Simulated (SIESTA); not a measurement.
The system is SrNbO3.

```
Nb Sr O
1.0
     4.06969    0.00000    0.00000
     0.00000    4.06969    0.00000
     0.00000    0.00000    4.06969
Nb Sr O
1 1 3
Direct
  0.00000 0.00000 0.00000
  0.50000 0.50000 0.50000
  0.50000 0.00000 0.00000
  0.00000 0.00000 0.50000
  0.00000 0.50000 0.00000
```

The cell comes from a database or a generator and needn't be the stable form of this composition.

Base run:

```yaml
Program: SIESTA 5.4.2
Functional: vdW-DF-cx
Potentials_or_basis: PseudoDojo 0.4 standard (PBE files)
Basis: DZP (energy shift 0.003 Ry; two zetas on semicore shells; d shell added on Sr)
Grid_cutoff: 800 Ry
Energy_shift: 0.003 Ry
k_mesh: 7 × 7 × 7
Occupations: fermi-dirac, width 0.05 eV
Spin: no spin polarisation
```

Its results: band gap on the k mesh none (metal or under the smearing width); pressure -2.1 GPa.

**Question.** The run is repeated on the same cell with these changes: functional from vdW-DF-cx to BLYP. What comes out?

**Answer.** Band gap on the k mesh none (metal or under the smearing width); pressure 8.0 GPa.

Caveats: the potentials were made for another functional, which shifts forces and pressure; the basis of atomic orbitals isn't converged, which shifts pressures, moduli and gaps; an odd number of electrons without spin polarisation forces a metal; a magnetic or distorted state may lie lower.

Wall-clock times with 5 atoms in the input: BLYP band structure, 6.5 min; vdW-DF-cx band structure, 9.4 min. They ran on one thread of Intel Xeon at 2.5 GHz (Skylake/Cascade Lake). Launch command of the longer: `siesta < SrNbO3.fdf > SrNbO3.out 2>&1`. The times give a sense of scale, and aren't a controlled comparison. The hosts were shared with other jobs, which can slow a run.
